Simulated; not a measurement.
## TiNi: the effect of fixed moment

TiNi:

```
Ni Ti
1.0
     2.73580    0.00000    0.00000
     0.00000    2.73580    0.00000
     0.00000    0.00000    3.58141
Ni Ti
1 1
Cartesian
  0.0000 0.0000 0.0000
  1.3679 1.3679 1.7907
```

The cell comes from a database or a generator and needn't be the stable form of this composition.

Alike in all runs:

```yaml
Program: an electronic-structure code
Task: single point
Functional: PBE
Potentials_or_basis: built-in PAW
Cutoff: "420 eV (not typed: the program's choice for these potentials)"
k_mesh: 8 × 8 × 6
Occupations: fermi-dirac, width 0.05 eV
```

| fixed moment | spin | starting moments | energy over the lowest run (meV/atom) | pressure (GPa) |
| --- | --- | --- | --- | --- |
| 0 | collinear spin, program default start | - | 0.0 | 0.6 |
| 0.5 | collinear spin, ferromagnetic start | [0.25, 0.25] μB | ? | ? |
| 1 | collinear spin, ferromagnetic start | [0.5, 0.5] μB | 25.3 | 1.9 |
| 1.5 | collinear spin, ferromagnetic start | [0.75, 0.75] μB | 76.7 | 3.3 |
| 2 | collinear spin, ferromagnetic start | [1.0, 1.0] μB | 170.3 | 5.6 |
| 2.5 | collinear spin, ferromagnetic start | [1.25, 1.25] μB | 325.8 | 8.7 |
| 3 | collinear spin, ferromagnetic start | [1.5, 1.5] μB | 560.6 | 12.5 |
| 4 | collinear spin, ferromagnetic start | [2.0, 2.0] μB | 1261.8 | 22.9 |

Problem. What does the run with fixed moment 0.5 give?

Solution. Energy over the lowest run 7.0 meV/atom; pressure 1.0 GPa.

Worked out: A parabola through the other rows of the energy over the lowest run, of slope -40.2 meV/atom per unit of fixed moment there, gives -23.2 meV/atom, against the run's 7.0. A parabola through the other rows of the pressure, of slope 0.918 GPa per unit of fixed moment there, gives 0.8 GPa, against the run's 1.0.

Caveats: the total moment is fixed, so each spin has its own Fermi level; the thresholds are loose for stress.

Time and hardware: 8 timed runs behind this (PBE single point; inputs of 2 atoms) took 1.6 to 3.3 s of wall time each (median 2.8 s), on 2 threads of Arm Neoverse V2. Launch command: `dft run input.yaml --threads 2 --pin off --max-ram 5632MiB --backend cpu --events-out ev --progress --plain --runs-dir out`. The hosts were shared, so the times are rough. The program was a development build.
